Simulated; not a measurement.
# Magnesium, hcp under r²SCAN: testing the cold (Marzari-Vanderbilt) smearing

A convergence test of the cold (Marzari-Vanderbilt) smearing width. The geometry was relaxed under r²SCAN beforehand and stays fixed; 7 values are run, from 0.01 to 1.0 eV. Wanted are the values from which on the energy stays within 10 and 1 meV/atom, and the pressure within 0.5 GPa, of the narrowest run. Within the series other settings stay, but some runs also write fields, which adds to their time. Spin polarisation is left out.

Method: DFT r²SCAN, plane waves with PAW, scalar-relativistic.

## Step 1: The system as given

Symmetry: P6_3/mmc, No. 194, hexagonal system. Conventional cell: a = 3.179 Å, b = 3.179 Å, c = 5.157 Å, α = 90.00°, β = 90.00°, γ = 120.00°. Mg (site symmetry -6m2) is surrounded by 12 Mg at 3.17 to 3.18 Å.

Structure file:

```cif
data_structure
_symmetry_space_group_name_H-M 'P 1'
_symmetry_Int_Tables_number 1
_cell_length_a 3.1793
_cell_length_b 3.1793
_cell_length_c 5.1569
_cell_angle_alpha 90.000
_cell_angle_beta 90.000
_cell_angle_gamma 120.000
_cell_volume 45.14
loop_
_atom_site_label
_atom_site_type_symbol
_atom_site_fract_x
_atom_site_fract_y
_atom_site_fract_z
_atom_site_occupancy
Mg1 Mg 0.33333 0.66667 0.25000 1
Mg2 Mg 0.66667 0.33333 0.75000 1
```

## Step 2: Run at 0.01 eV

The run at 0.01 eV.

File input.yaml:

```yaml
crystal:
  lattice:
    - [3.1792646675, 0.0, 0.0]
    - [-1.5896323337, 2.7533239674, 0.0]
    - [0.0, 0.0, 5.1568903974]
  atoms:
    - { symbol: Mg, position: [0.3333333333, 0.6666666667, 0.25] }
    - { symbol: Mg, position: [0.6666666667, 0.3333333333, 0.75] }
hamiltonian:
  xc: r2scan
  pseudopotentials:
    kind: paw
    paw:
      Mg: "pseudopotentials/Mg.paw"
basis:
  ecutwfc: 500
  fft_grid_basis: typed
kpoints:
  mp_grid: { grid: [11, 11, 6], shift: [0, 0, 0] }
magnetization:
  spin_polarized: false
scf:
  occupations: { method: cold, width: 0.01 }
  lower_state_search: "off"
output:
  stress: true
```

Started as:

```
$ dft run input.yaml --threads 2 --pin off --max-ram 5120MiB --backend cpu --events-out ev --progress --plain --runs-dir out
```

## Step 3: Run at 0.03 eV

The run at 0.03 eV.

Edit input.yaml of step 2 so:

```diff
@@ -22,3 +22,3 @@
 scf:
-  occupations: { method: cold, width: 0.01 }
+  occupations: { method: cold, width: 0.03 }
   lower_state_search: "off"
```

## Step 4: Run at 0.1 eV

The run at 0.1 eV.

Edit input.yaml of step 3 so:

```diff
@@ -22,3 +22,3 @@
 scf:
-  occupations: { method: cold, width: 0.03 }
+  occupations: { method: cold, width: 0.1 }
   lower_state_search: "off"
```

## Step 5: Run at 0.2 eV

The run at 0.2 eV.

Edit input.yaml of step 4 so:

```diff
@@ -22,3 +22,3 @@
 scf:
-  occupations: { method: cold, width: 0.1 }
+  occupations: { method: cold, width: 0.2 }
   lower_state_search: "off"
```

## Step 6: Run at 0.3 eV

The run at 0.3 eV.

Edit input.yaml of step 5 so:

```diff
@@ -22,3 +22,3 @@
 scf:
-  occupations: { method: cold, width: 0.2 }
+  occupations: { method: cold, width: 0.3 }
   lower_state_search: "off"
```

## Step 7: Run at 0.6 eV

The run at 0.6 eV.

Edit input.yaml of step 6 so:

```diff
@@ -22,3 +22,3 @@
 scf:
-  occupations: { method: cold, width: 0.3 }
+  occupations: { method: cold, width: 0.6 }
   lower_state_search: "off"
@@ -26 +26,5 @@
   stress: true
+  write_density: true
+  write_potential: true
+  elf: true
+  volumetric_format: npy
```

## Step 8: Run at 1.0 eV

The run at 1.0 eV.

Edit input.yaml of step 7 so:

```diff
@@ -22,3 +22,3 @@
 scf:
-  occupations: { method: cold, width: 0.6 }
+  occupations: { method: cold, width: 1.0 }
   lower_state_search: "off"
@@ -26,5 +26 @@
   stress: true
-  write_density: true
-  write_potential: true
-  elf: true
-  volumetric_format: npy
```

(Steps that only read results are left out.)

Q: Predict the outcome of this session.

As calculated:

| quantity | value |
| --- | --- |
| E(σ → 0) stays within 10 meV/atom of 0.01 eV | up to 1.0 eV |
| E(σ → 0) stays within 1 meV/atom | up to 0.2 eV |
| pressure stays within 0.5 GPa | up to 1.0 eV |
| pressure at 0.01 eV | 0.03 GPa |
| energy of a separate run on a finer mesh (19×19×10) | +11.5 meV/atom from 0.01 eV |

**Reading.** The far end, 1.0 eV, lies +8.5 meV/atom and 0.0 GPa from the yardstick. Over the range F shifts by +9.2 meV/atom, while E(σ → 0) shifts by +8.5. This scheme cancels the term in the square of the width, so F moves little up to 0.2 eV. The mesh (11×11×6) is fixed, so the narrowest widths carry a k-point error of their own. The yardstick itself is unsettled by 11.5 meV/atom against the finer mesh, so the thresholds above hold only within this series, and wider smearing, which averages over more states, can land nearer the fine-mesh value than the narrowest does.

**Sources of the measured values.**

Magnesium, hexagonal close-packed (P6₃/mmc)

Q: What is the spacing of the hexagonal planes?
A: STEM fringes in the Mg layers of a Mg/Co multilayer give c/2 = 0.26 ± 0.01 nm, matching bulk Mg [3]. This agrees with the hexagonal close-packed structure but is too coarse to test a computed c.

Q: How stiff is it?
A: Nanoindentation of a diamond-polished polycrystal gives a Young modulus of 38 ± 2 GPa [2], below the usual 45 GPa or so.

Q: How well does it conduct?
A: At room temperature, a film on glass has a resistivity of 5.69 ± 0.06 μΩ cm, above the usual 4.4 μΩ cm or so, probably because of surface oxide or impurities [1]. Phonons and defects supply all of this, so a static, perfect crystal would show none.

Q: What do core-level spectra show?
A: XPS of an argon-sputtered film puts Mg 2p at 48.7 eV [6], a doubtful value about 1 eV below the usual one. In ball-milled Mg(B₃H₈)₂–MgH₂, a small, broad X-ray absorption peak near 1300 eV is assigned to metallic Mg at the surface [5].

Q: How does its deposition compare with sodium's?
A: In tetrahydrofuran, cyclic voltammetry places Mg deposition 0.57 V above that of Na [4], which is not a difference of standard potentials.

Sources

[1] "The highly tunable Mg-Ni-H switchable mirror system" (2005, arXiv:cond-mat/0503147)
[2] "Enhancing Magnesium Bioactivity for Biomedical Applications: Effects of Laser Texturing and Sandblasting on Surface Properties" (2024, doi:10.3390/ma17204978)
[3] "Investigation of the thermal stability of Mg/Co periodic multilayers for EUV applications" (2011, arXiv:1112.1292)
[4] "Magnesium-Sodium Hybrid Battery With High Voltage, Capacity and Cyclability" (2018, doi:10.3389/fchem.2018.00611)
[5] "Thermal Conversion of Unsolvated Mg(B3H8)2 to BH4– in the Presence of MgH2" (2021, doi:10.1021/acsaem.1c00159)
[6] "Destabilized Passivation Layer on Magnesium-Based Intermetallics as Potential Anode Active Materials for Magnesium Ion Batteries" (2019, doi:10.3389/fchem.2019.00007)

Run times: 8 timed runs behind this (inputs of 2 atoms) took 1.9 to 6.9 s of wall time each (median 2.1 s), on 2 threads of Arm Neoverse V2. The hosts were shared, and the program was a development build.
